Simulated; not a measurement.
## Na2TiF6: a run for the field gradients

```yaml
crystal:
  lattice:
    - [9.1336652812, 0.0, 0.0]
    - [-4.5668326406, 7.9099861632, 0.0]
    - [0.0, 0.0, 5.0310181415]
  atoms:
    - { symbol: Na, position: [0.628317945, 0.0, 0.0] }
    - { symbol: Na, position: [0.371682055, 0.371682055, 0.0] }
    - { symbol: Na, position: [0.292351285, 0.0, 0.5] }
    - { symbol: Na, position: [0.0, 0.292351285, 0.5] }
    - { symbol: Na, position: [0.707648715, 0.707648715, 0.5] }
    - { symbol: Na, position: [0.0, 0.628317945, 0.0] }
    - { symbol: Ti, position: [0.6666666667, 0.3333333333, 0.50315158] }
    - { symbol: Ti, position: [0.3333333333, 0.6666666667, 0.49684842] }
    - { symbol: Ti, position: [0.0, 0.0, 0.0] }
    - { symbol: F, position: [0.47183704, 0.24834708, 0.29067676] }
    - { symbol: F, position: [0.19447541, 0.11096338, 0.7871501] }
    - { symbol: F, position: [0.4521416, 0.591704, 0.28397717] }
    - { symbol: F, position: [0.24834708, 0.47183704, 0.70932324] }
    - { symbol: F, position: [0.1395624, 0.5478584, 0.28397717] }
    - { symbol: F, position: [0.80552459, 0.91648797, 0.2128499] }
    - { symbol: F, position: [0.08351203, 0.88903662, 0.2128499] }
    - { symbol: F, position: [0.91648797, 0.80552459, 0.7871501] }
    - { symbol: F, position: [0.11096338, 0.19447541, 0.2128499] }
    - { symbol: F, position: [0.22348996, 0.75165292, 0.70932324] }
    - { symbol: F, position: [0.88903662, 0.08351203, 0.7871501] }
    - { symbol: F, position: [0.591704, 0.4521416, 0.71602283] }
    - { symbol: F, position: [0.408296, 0.8604376, 0.28397717] }
    - { symbol: F, position: [0.77651004, 0.52816296, 0.29067676] }
    - { symbol: F, position: [0.5478584, 0.1395624, 0.71602283] }
    - { symbol: F, position: [0.8604376, 0.408296, 0.71602283] }
    - { symbol: F, position: [0.75165292, 0.22348996, 0.29067676] }
    - { symbol: F, position: [0.52816296, 0.77651004, 0.70932324] }
kpoints:
  mp_grid: { grid: [3, 3, 5] }
scf:
  occupations: { method: fermi_dirac, width: 0.02 }
  max_iter: 100
hamiltonian:
  xc: pbe
  pseudopotentials: { kind: paw }
output:
  forces: true
  stress: true
  populations: true
  efg:
    quadrupole_moments_barn: { Na: 0.104, Ti: 0.247 }
    contact_densities: true
basis:
  ecutrho_ratio: 0
```

```sh
dft run input.yaml --threads 1 --pin off --max-ram 2560MiB --backend cpu --events-out ev --progress --plain --runs-dir out
```

(1) What happens when this input is run?

Results:

(1) The program refused the input. The input holds a density cutoff far too low. The program says:

```
Error: invalid value for `basis.ecutrho_ratio`: must be in [1, 1024]; got 0
```

Against a sound input the change was `basis.ecutrho_ratio`: not typed → 0; `scf.max_iter`: not typed → 100.

With the sound settings the run converges and gives V_zz (10²¹ V/m²) Na1 -0.21 (η 0.34), Na3 0.41 (η 0.75), Ti7 0.45 (η 0.00), Ti9 0.32 (η 0.00), F10 4.57 (η 0.25), F11 4.54 (η 0.10), among others; a site carries the number of its first atom in the input.
